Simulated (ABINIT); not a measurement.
# InTe (Fm-3m) in ABINIT: notebook

Aim: see how the results for InTe move with the level of theory and the settings. Levels: BLYP, PBE, AM05, RPBE. Tasks: band structure, equation of state.

Program: ABINIT 10.8.3 (patched build). These are calculated values, not measurements. Logs are shortened: lines on timing, memory, paths and dates and some standing lists are left out, and cuts for length are marked. The log counts tension as positive stress, the text compression.

### 1 The crystal as given

The structure is cubic, space group Fm-3m (No. 225). The conventional cell has a = 6.160 Å, b = 6.160 Å, c = 6.160 Å, α = 90.00°, β = 90.00°, γ = 90.00°. Te (site symmetry m-3m) is surrounded by 6 In at 3.08 Å. Around In (site symmetry m-3m) lie 6 Te at 3.08 Å.

### 2 Band structure, BLYP, spin-orbit coupling, no magnetisation

run.abi

```
ndtset 2

pp_dirpath "./"
pseudos "Te.GGA_PBE-JTH.xml, In.GGA_PBE-JTH.xml"

acell 4.3557777721 4.3557777721 4.3557777721 Angstrom
rprim
     0.0000000000     0.7071067812     0.7071067812
     0.7071067812     0.0000000000     0.7071067812
     0.7071067812     0.7071067812     0.0000000000
ntypat 2
znucl 52 49
natom 2
typat 1 2
xred
     0.5000000000     0.5000000000     0.5000000000
     0.0000000000     0.0000000000     0.0000000000

ecut 17.0
pawecutdg 34.0

ixc -106131

occopt 3
tsmear 0.00183747

nspinor 2
nspden 1
pawspnorb 1

nstep 100

iomode 3
prtwf 0
prteig 0
prtebands 0
enunit 1
prtden1 1
prtvha1 1
prtvclmb1 1
prtpot1 1

kptopt1 4
ngkpt1 8 8 8
nshiftk1 1
shiftk1 0.0 0.0 0.0
nband1 28
tolvrs1 1.0e-9

iscf2 -2
getden2 1
nband2 36
nbdbuf2 2
tolwfr2 1.0e-12
kptopt2 -9
ndivsm2 8
prteig2 1
kptbounds2
     0.0000000000     0.0000000000     0.0000000000
     0.5000000000     0.0000000000     0.5000000000
     0.5000000000     0.2500000000     0.7500000000
     0.3750000000     0.3750000000     0.7500000000
     0.0000000000     0.0000000000     0.0000000000
     0.5000000000     0.5000000000     0.5000000000
     0.6250000000     0.2500000000     0.6250000000
     0.5000000000     0.2500000000     0.7500000000
     0.5000000000     0.5000000000     0.5000000000
     0.3750000000     0.3750000000     0.7500000000
```

Potentials or basis: JTH PAW PBE v2.0.

Started as:

```
abinit run.abi > log 2>&1
```

run.abo:

```text
.Version 10.8.3 of ABINIT
 DATASET    1 : space group F4 3 2 (#209); Bravais cF (face-center cubic)
================================================================================
 Values of the parameters that define the memory need for DATASET  1.
     intxc =       0    ionmov =       0      iscf =      17    lmnmax =      18
     lnmax =       6     mgfft =      32  mpssoang =       3    mqgrid =    3001
     natom =       2  nloc_mem =       2    nspden =       1   nspinor =       2
    nsppol =       1      nsym =      24    n1xccc =       1    ntypat =       2
    occopt =       3   xclevel =       2
       mpw =        1363          nfft =       32768          nkpt =          32
 PAW method is used; the additional fine FFT grid is defined by:
   mgfftf=        45    nfftf =     91125
================================================================================
================================================================================

 DATASET    2 : space group F4 3 2 (#209); Bravais cF (face-center cubic)
================================================================================
 Values of the parameters that define the memory need for DATASET  2.
     intxc =       0    ionmov =       0      iscf =      -2    lmnmax =      18
     lnmax =       6     mgfft =      32  mpssoang =       3    mqgrid =    3001
     natom =       2  nloc_mem =       2    nspden =       1   nspinor =       2
    nsppol =       1      nsym =      24    n1xccc =       1    ntypat =       2
    occopt =       3   xclevel =       2
       mpw =        1363          nfft =       32768          nkpt =         139
 PAW method is used; the additional fine FFT grid is defined by:
   mgfftf=        45    nfftf =     91125
================================================================================
================================================================================

--------------------------------------------------------------------------------
------------- Echo of variables that govern the present computation ------------
--------------------------------------------------------------------------------
 -outvars: echo values of preprocessed input variables --------
            acell      8.2312270546E+00  8.2312270546E+00  8.2312270546E+00 Bohr
              amu      1.27600000E+02  1.14820000E+02
             ecut      1.70000000E+01 Hartree
           enunit           1
           getden1          0
           getden2          1
             iscf1         17
             iscf2         -2
                       outvar_i_n : Printing only first  50 k-points.
              ixc     -106131
           jdtset        1    2
[... 1983 lines left out ...]
 Integrated electronic density in atomic spheres:
 ------------------------------------------------
 Atom  Sphere_radius  Integrated_density
    1        2.31107          3.15572636
    2        2.50645         11.13835727

================================================================================

 ----iterations are completed or convergence reached----

 Mean square residual over all n,k,spin=   57.393E-14; max=  99.958E-14
 reduced coordinates (array xred) for    2 atoms
       0.500000000000      0.500000000000      0.500000000000
       0.000000000000      0.000000000000      0.000000000000

 cartesian coordinates (angstrom) at end:
    1      3.08000000005214     3.08000000005214     3.08000000005214
    2      0.00000000000000     0.00000000000000     0.00000000000000
 length scales=  8.231227054586  8.231227054586  8.231227054586 bohr
              =  4.355777772100  4.355777772100  4.355777772100 angstroms
 Eigenvalues (   eV  ) for nkpt= 139  k points:
 kpt#   1, nband= 36, wtk=  1.00000, kpt=  0.0000  0.0000  0.0000 (reduced coord)
 -16.06689  -16.06689  -16.06689  -16.06689  -15.22448  -15.22448  -15.22448  -15.22448
 -15.20888  -15.20888  -13.45199  -13.45199   -3.17851   -3.17851   -3.06297   -3.06297
  -2.17707   -2.17707   -2.17707   -2.17707    4.07756    4.07756    4.85428    4.85428
   4.85428    4.85428    5.06377    5.06377    5.06377    5.06377    5.10543    5.10543
   7.15562    7.15562    7.66335    7.66335
 kpt#   2, nband= 36, wtk=  1.00000, kpt=  0.0217  0.0000  0.0217 (reduced coord)
 -16.06684  -16.06684  -16.06679  -16.06679  -15.22450  -15.22450  -15.22442  -15.22442
 -15.20874  -15.20874  -13.44680  -13.44680   -3.35383   -3.35383   -2.96087   -2.96087
  -2.18702   -2.18702   -2.09877   -2.09877    4.02801    4.02801    4.74785    4.74785
   4.79392    4.79392    5.03340    5.03340    5.12264    5.12264    5.18490    5.18490
   7.21259    7.21259    7.67062    7.68534
 kpt#   3, nband= 36, wtk=  1.00000, kpt=  0.0435  0.0000  0.0435 (reduced coord)
 -16.06639  -16.06639  -16.06620  -16.06620  -15.22462  -15.22462  -15.22383  -15.22383
 -15.20778  -15.20778  -13.43120  -13.43120   -3.60725   -3.60725   -2.90275   -2.90275
  -2.21649   -2.21649   -1.88882   -1.88882    3.86506    3.86506    4.53169    4.53169
   4.70487    4.70487    4.91998    4.91998    5.26316    5.26316    5.36519    5.36519
[... 803 lines left out ...]
   5.30436    5.30436    5.84758    5.84758    8.68014    8.68014    9.05404    9.05404
  11.81843   11.81843   13.28540   13.28550
 kpt# 138, nband= 36, wtk=  1.00000, kpt=  0.3839  0.3839  0.7321 (reduced coord)
 -16.10133  -16.10133  -16.06141  -16.06141  -15.29396  -15.29396  -15.22442  -15.22442
 -15.18250  -15.18250  -11.79449  -11.79449   -6.71889   -6.71889   -5.45420   -5.45420
  -3.47422   -3.47422   -2.11043   -2.11043    3.33143    3.33143    3.82064    3.82064
   5.25156    5.25156    5.97265    5.97265    8.79924    8.79924    9.30524    9.30524
  11.87668   11.87668   13.20177   13.20218
 kpt# 139, nband= 36, wtk=  1.00000, kpt=  0.3750  0.3750  0.7500 (reduced coord)
 -16.10361  -16.10361  -16.06112  -16.06112  -15.29703  -15.29703  -15.22410  -15.22410
 -15.18157  -15.18157  -11.77167  -11.77167   -6.60709   -6.60709   -5.55181   -5.55181
  -3.55287   -3.55287   -2.25402   -2.25402    3.36454    3.36454    3.97950    3.97950
   5.21891    5.21891    6.10522    6.10522    8.96369    8.96369    9.50754    9.50754
  12.01371   12.01371   12.98785   12.98785

== END DATASET(S) ==============================================================
================================================================================

 -outvars: echo values of variables after computation  --------
            acell      8.2312270546E+00  8.2312270546E+00  8.2312270546E+00 Bohr
           etotal1    -6.6262499318E+01
            fcart1    -0.0000000000E+00 -0.0000000000E+00 -0.0000000000E+00
                      -0.0000000000E+00 -0.0000000000E+00 -0.0000000000E+00
            rprim      0.0000000000E+00  7.0710678120E-01  7.0710678120E-01
                       7.0710678120E-01  0.0000000000E+00  7.0710678120E-01
                       7.0710678120E-01  7.0710678120E-01  0.0000000000E+00
           strten1    -2.1976729282E-04 -2.1976729282E-04 -2.1976729282E-04
                       0.0000000000E+00  0.0000000000E+00  0.0000000000E+00
           xangst      3.0800000001E+00  3.0800000001E+00  3.0800000001E+00
                       0.0000000000E+00  0.0000000000E+00  0.0000000000E+00
             xred      5.0000000000E-01  5.0000000000E-01  5.0000000000E-01
                       0.0000000000E+00  0.0000000000E+00  0.0000000000E+00
 Calculation completed.
```

Run time: 7 min. Hardware: 1 thread of Arm Neoverse V2, shared host; peak memory 0.3 GiB.

What came out:

* Free energy: -1803.0945 eV
* Band gap on the k mesh: none (metal or under the smearing width)
* Valence electrons inside the program's atomic spheres: Te 3.16; In 11.14

Levels at the corners of the path, in eV from the Fermi level:
| point | band 16 | band 17 | band 18 | band 19 | band 20 | band 21 | band 22 | band 23 | band 24 | band 25 |
| --- | --- | --- | --- | --- | --- | --- | --- | --- | --- | --- |
| Γ | -2.30 | -1.41 | -1.41 | -1.41 | -1.41 | 4.84 | 4.84 | 5.62 | 5.62 | 5.62 |
| X | -4.21 | -3.52 | -3.52 | -3.06 | -3.06 | 3.09 | 3.09 | 6.50 | 6.50 | 7.23 |
| W | -4.52 | -4.29 | -4.29 | 0.19 | 0.19 | 2.57 | 2.57 | 5.46 | 5.46 | 5.67 |
| K | -4.79 | -2.79 | -2.79 | -1.49 | -1.49 | 4.13 | 4.13 | 4.75 | 4.75 | 5.99 |
| Γ | -2.30 | -1.41 | -1.41 | -1.41 | -1.41 | 4.84 | 4.84 | 5.62 | 5.62 | 5.62 |
| L | -1.73 | -1.14 | -1.14 | 1.20 | 1.20 | 1.82 | 1.82 | 2.04 | 2.04 | 2.09 |
| U | -4.79 | -2.79 | -2.79 | -1.49 | -1.49 | 4.13 | 4.13 | 4.75 | 4.75 | 5.99 |
| W | -4.52 | -4.29 | -4.29 | 0.19 | 0.19 | 2.57 | 2.57 | 5.46 | 5.46 | 5.67 |
| L | -1.73 | -1.14 | -1.14 | 1.20 | 1.20 | 1.82 | 1.82 | 2.04 | 2.04 | 2.09 |
| K | -4.79 | -2.79 | -2.79 | -1.49 | -1.49 | 4.13 | 4.13 | 4.75 | 4.75 | 5.99 |

Caveat: the cutoff is too short for stress, so the log's stress isn't used; the PAW data sets were made with another functional, which shifts forces and pressure a little.

### 3 Equation of state, PBE

run.abi

```
# Datasets: one volume each
ndtset 7
getwfk -1
scalecart1 3*0.9795861087
scalecart2 3*0.9864848297
scalecart3 3*0.9932883884
scalecart4 3*1.0000000000
scalecart5 3*1.0066227096
scalecart6 3*1.0131594038
scalecart7 3*1.0196128224

# Pseudopotentials
pp_dirpath "./"
pseudos "Te.GGA_PBE-JTH.xml, In.GGA_PBE-JTH.xml"

# Structure
acell 4.3557777721 4.3557777721 4.3557777721 Angstrom
rprim
     0.0000000000     0.7071067812     0.7071067812
     0.7071067812     0.0000000000     0.7071067812
     0.7071067812     0.7071067812     0.0000000000
ntypat 2
znucl 52 49
natom 2
typat 1 2
xred
     0.5000000000     0.5000000000     0.5000000000
     0.0000000000     0.0000000000     0.0000000000

# Plane-wave basis
ecut 17.0
pawecutdg 34.0

# k points
kptopt 1
ngkpt 8 8 8
nshiftk 1
shiftk 0.0 0.0 0.0

# Exchange and correlation
ixc 11

# Bands and occupations
nband 14
occopt 3
tsmear 0.00183747

# SCF cycle
nstep 100
tolvrs 1.0e-9

# Output
iomode 3
prtwf 1
prtden 0
prteig 0
prtebands 0
enunit 2
```

Potentials or basis: JTH PAW PBE v2.0.

Started as:

```
abinit run.abi > log 2>&1
```

Run time: 93 s. Hardware: 1 thread of Arm Neoverse V2, shared host; peak memory 0.15 GiB.

The run converged. Its results:

```yaml
Equilibrium_volume: "31.05 Å³/atom (rough: see the caveat)"
Bulk_modulus: 43 GPa (rough)
```

Energy against volume, from the lowest point:
```
volume (Å³/atom)  energy (meV/atom)
          27.465              69.12
          28.049              46.57
          28.634              29.36
          29.218              16.30
          29.802               7.24
          30.387               1.91
          30.971               0.00
```

Caveat: the cutoff is too short for stress, so the log's stress isn't used; pressures at fixed basis lie under the slope of the energies; the minimum lies near or beyond the end of the volumes run. Spin-orbit coupling is left out, which matters for the levels of Te.

(Part 1 of 2 ends here.)
